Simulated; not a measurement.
HfSeS (P3m1) from a database of computed structures, relaxed with r2SCAN+rVV10, was run in a plane-wave code under altered settings. All numbers are computed, without spin polarisation but where a row says otherwise.

```xyz
3
Lattice="3.6902 0.0000 0.0000 -1.8451 3.1958 0.0000 0.0000 0.0000 6.0486" Properties=species:S:1:pos:R:3 pbc="T T T"
Hf    1.8451    1.0653    5.9753
Se    0.0000    0.0000    1.5334
S     0.0000    2.1305    4.5886
```

The base run's other keys:
```yaml
kpoints:
  mp_grid: { grid: [6, 6, 2] }
hamiltonian:
  xc: hse06
scf:
  occupations: { method: fixed }
  n_extra_bands: 4
```

It takes 21 iterations with 1389 plane waves at 420 eV and 14 k points, and leaves a mean stress of +1.34 GPa. The gap over this mesh is 1.429 eV. It ran on 4 threads of AMD EPYC (Zen 3) (shared host).

Outcomes, with energy and stress as changes against the base:
```
                                     setting            outcome  ΔF (meV/atom)  Δ mean stress (GPa)  gap on the mesh (eV)  iterations  wall time
   PBE hybrid, exx coeff 0.35, omega 0.1 1/Å          converged              –                 -0.4                 2.170          21       47 s
PBE hybrid, exx coeff 0.35, omega 0.2078 1/Å          converged              –                 -0.3                 1.757          26       50 s
       PBE hybrid, exx coeff 0.1, unscreened          converged              –                 +0.5                 1.229          16       40 s
                          basis.ecutwfc: 250  converged, warned           +575                 -0.3                 1.406          22       24 s
```
A dash marks a value that wasn't obtained or can't be compared. Stress is positive in compression. The base took 46 s. The base's mesh is coarse for a hybrid, so its own values aren't converged.

- PBE hybrid, exx coeff 0.35, omega 0.1 1/Å. That is 35 % exact exchange, screened with ω = 0.1 1/Å, against HSE06's 25 % screened at 0.208 1/Å. The mean stress moves by -0.4 GPa and the gap on the mesh by +0.740 eV (to 2.170). Totals of different functionals aren't comparable. The program warns that on this mesh the truncation of the exchange isn't bounded, so part of the change can be an error of the mesh.
- PBE hybrid, exx coeff 0.35, omega 0.2078 1/Å. That is 35 % exact exchange, screened with ω = 0.2078 1/Å, against HSE06's 25 % screened at 0.208 1/Å. The mean stress moves by -0.3 GPa and the gap on the mesh by +0.328 eV (to 1.757). Totals of different functionals aren't comparable.
- PBE hybrid, exx coeff 0.1, unscreened. That is 10 % exact exchange, at all ranges, against HSE06's 25 % screened at 0.208 1/Å. The mean stress moves by +0.5 GPa and the gap on the mesh by -0.200 eV (to 1.229). Totals of different functionals aren't comparable.
- basis.ecutwfc: 250. 627 plane waves in place of 1389. The free energy moves by +575 meV an atom, the mean stress by -0.3 GPa and the gap on the mesh by -0.023 eV (to 1.406). The basis is too small: these are errors of the cutoff. Warned: cutoff below recommended.

No spin-orbit coupling is included; it can move band edges with weight on the heavy atoms by tenths of an eV.

The program warns that its thresholds are loose for a hybrid's stress.

The meshes of the hybrids are coarse, so their gaps aren't converged to the digits shown.
